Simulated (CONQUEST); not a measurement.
Here is a CONQUEST 1.3 calculation.

Conquest_input

```
IO.Title GaP
IO.Coordinates coords.dat
IO.FractionalAtomicCoords T
IO.Iprint 2
IO.Iprint_init 1
General.NumberOfSpecies 2
General.PseudopotentialType hamann
General.DistanceUnits A
AtomMove.TypeOfRun static
AtomMove.FullStress T
Grid.GridCutoff 120
DM.SolutionMethod diagon
Diag.MPMesh T
Diag.GammaCentred T
Diag.MPMeshX 5
Diag.MPMeshY 5
Diag.MPMeshZ 3
Diag.kT 0.00183747
minE.SCTolerance 1e-6
SC.MaxIters 100
IO.AtomChargeOutput T
IO.DumpChargeDensity T
IO.DumpTotPot T
%block ChemicalSpeciesLabel
1 69.720 Ga
2 30.970 P
%endblock
```

Contents of coords.dat:

```
    3.8540855110     0.0000000000     0.0000000000
    0.0000000000     3.8540855110     0.0000000000
    0.0000000000     0.0000000000     5.4505000000
4
  0.0000000000   0.0000000000   0.0000000000 1 T T T
  0.5000000000   0.5000000000   0.5000000000 1 T T T
  0.0000000000   0.5000000000   0.2500000000 2 T T T
  0.5000000000   0.0000000000   0.7500000000 2 T T T
```

Potentials or basis: PseudoDojo NC LDA, DZ, grid cutoff 120 Ha.

Launch:

```bash
$ Conquest
```

(1) What does it give for the pressure?

(2) What does it give for the band gap on the k mesh?

(3) What does it give for the Mulliken charges?

Results:

(1) -0.3 GPa.

(2) 1.61 eV.

(3) Ga +0.62; P -0.62 e.

Caveat: the log labels positions in bohr as Å; the atomic basis is small; an odd mesh through Γ misses points on the zone boundary, where band edges often lie; the basis of atomic orbitals isn't converged, which shifts pressures, moduli and gaps; the run breaks the cell's symmetry a little.

The LDA single point behind this needed 21 s of wall time on one thread of Intel Xeon Platinum 8488C (Sapphire Rapids). The host was shared with other jobs, which can slow a run.
